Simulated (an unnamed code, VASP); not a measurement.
## MnS in VASP and in the unnamed code

```
Mn S
1.0
     0.00000    2.31429    2.31429
     2.31429    0.00000    2.31429
     2.31429    2.31429    0.00000
Mn S
1 1
Direct
  0.00000 0.00000 0.00000
  0.50000 0.50000 0.50000
```

Alike in both runs: task single point; functional PBE; k mesh 12 × 12 × 12; occupations gaussian, width 0.05 eV; no spin polarisation.

|  | VASP | unnamed code |
| --- | --- | --- |
| version | VASP 6.6.1 | unnamed code |
| potentials or method | VASP PAW PBE potentials, release 64 (Mn_pv, S) | scalar-relativistic, plane waves, PAW |
| plane-wave cutoff (eV) | 520 | 420 |
| valence electrons in the cell | 19 | 21 |

VASP gave:

- gap on the k mesh at the Fermi level (eV): none
- pressure (GPa): 7.1

**Question.** Which values does the unnamed code return?

**Answer.** gap on the k mesh at the Fermi level (eV): none; pressure (GPa): 6.9.

A gap of «none» marks a metal or a gap that the smearing closes. The two sets of potentials don't hold the same shells in valence.

Caveats: the run has no spin polarisation; semilocal functionals often make such compounds metallic where correlation or magnetic order opens a gap, which also shifts bond lengths. Spin polarisation is off, so any magnetic state and its effect on volume and gap are missing.

Run times:

- unnamed code: 1.5 s of wall time on 1 thread of an Arm Neoverse V2, started by `dft run input.yaml --threads 1 --pin off --max-ram 2560MiB --backend cpu --events-out ev --progress --plain --runs-dir out`.

Each run was timed once on a shared host, so it is rough. A time includes anything else that the run computed. The unnamed code was a development build.
